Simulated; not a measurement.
NbN under strains and displacements

All numbers below come from DFT PBEsol, scalar-relativistic, plane waves, PAW.

Plane waves to 420 eV, a k mesh through Γ of 18×18×8 on the computed 4-atom cell and Gaussian smearing (0.10 eV); no spin polarisation.

Reference cell:

```
Nb N
1.0
     2.96700    0.00000    0.00000
    -1.48350    2.56950    0.00000
     0.00000    0.00000    5.53800
Nb N
2 2
Direct
  0.33333 0.66667 0.25000
  0.66667 0.33333 0.75000
  0.00000 0.00000 0.00000
  0.00000 0.00000 0.50000
```

Each variant moves atoms of this cell by the vectors given, if any (Å), and then applies a symmetric strain (tensor components, Cartesian axes). The reference cell isn't relaxed at this level. Energies are per atom at zero smearing, counted from the lowest variant. Pressure is positive in compression.

1. strain (xx yy zz yz xz xy, %) -4.01 -4.01 -2.51 0.00 0.00 0.00
2. strain (xx yy zz yz xz xy, %) 3.02 3.02 6.02 0.00 0.00 0.00
3. strain (xx yy zz yz xz xy, %) 0.37 0.37 9.37 0.00 0.00 0.00

```csv
result,ΔE (meV/atom),P (GPa)
A,63.6,-33.18
B,0.0,40.32
C,83.5,-28.35
```

Q: Which variant gave which result?

A: A is 2, B is 1, C is 3. The pressure falls as the cell grows: from the smallest volume to the largest the variants are 1, 3, 2.

This form isn't the usual stable structure of the compound.

Timing: 3 timed runs behind this (PBEsol single point; inputs of 4 atoms) took 6.3 to 8.9 s of wall time each, on one thread (processor not recorded). The program was a development build.
